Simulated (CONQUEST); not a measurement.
The system is NbP.

```
Nb P
1.0
     3.34985    0.00000    0.00000
     0.00000    3.34985    0.00000
     0.00000    0.00000   11.48022
Nb P
4 4
Direct
  0.00000 0.50000 0.74988
  0.50000 0.00000 0.24988
  0.00000 0.00000 0.49988
  0.50000 0.50000 0.99988
  0.00000 0.50000 0.33275
  0.50000 0.00000 0.83275
  0.00000 0.00000 0.08275
  0.50000 0.50000 0.58275
```

The cell is a database's computed one.

```yaml
Program: CONQUEST 1.3
Task: single point
Functional: PBEsol
Potentials_or_basis: PseudoDojo NC PBEsol, DZP, grid cutoff 120 Ha
k_mesh: 8 × 8 × 3
Occupations: fermi-dirac, width 0.05 eV
Spin: no spin polarisation
```

On this cell: pressure -4.3 GPa; largest force 0.038 eV/Å; band gap on the k mesh none (metal or under the smearing width).

The same run follows on a disturbed copy (atoms moved at random, drawn with an rms of 0.05 Å):

```
Nb P
1.0
     3.34985    0.00000    0.00000
     0.00000    3.34985    0.00000
     0.00000    0.00000   11.48022
Nb P
4 4
Direct
  0.48015 0.99813 0.25543
  0.98015 0.49813 0.75543
  0.49172 0.49679 0.00140
  0.99172 0.99679 0.50140
  0.48126 0.01412 0.83282
  0.98126 0.51412 0.33282
  0.00086 0.98909 0.07743
  0.50086 0.48909 0.57743
```

Q: What changes?

A: The energy (extrapolated to zero smearing) moves by +27.2 meV/atom; pressure -3.7 GPa; largest force 1.273 eV/Å; band gap on the k mesh none (metal or under the smearing width).

Forces on the atoms (eV/Å):
```
Nb   0.299  0.403 -1.108
Nb   0.299  0.403 -1.108
Nb   0.131 -0.048 -0.264
Nb   0.131 -0.048 -0.264
P    0.048 -0.705  0.230
P    0.048 -0.705  0.230
P   -0.464  0.341  1.136
P   -0.464  0.341  1.136
```

Stress tensor (GPa, compression positive):
```
-2.94 -0.04 -0.02
-0.04 -1.55  0.17
-0.02  0.17 -6.47
```

Caveats: the box holds several primitive cells, so bands are folded and the points are those of the box's own zone; the basis of atomic orbitals isn't converged, which shifts pressures, moduli and gaps.

Time and hardware: of two timed runs behind this (PBEsol single point), the shorter took 2.4 min of wall time and the longer 3.5 min, on one thread of Intel Xeon Platinum 8488C (Sapphire Rapids). Launch command: `OMP_NUM_THREADS=1 Conquest`. The hosts were shared, so the times are rough.
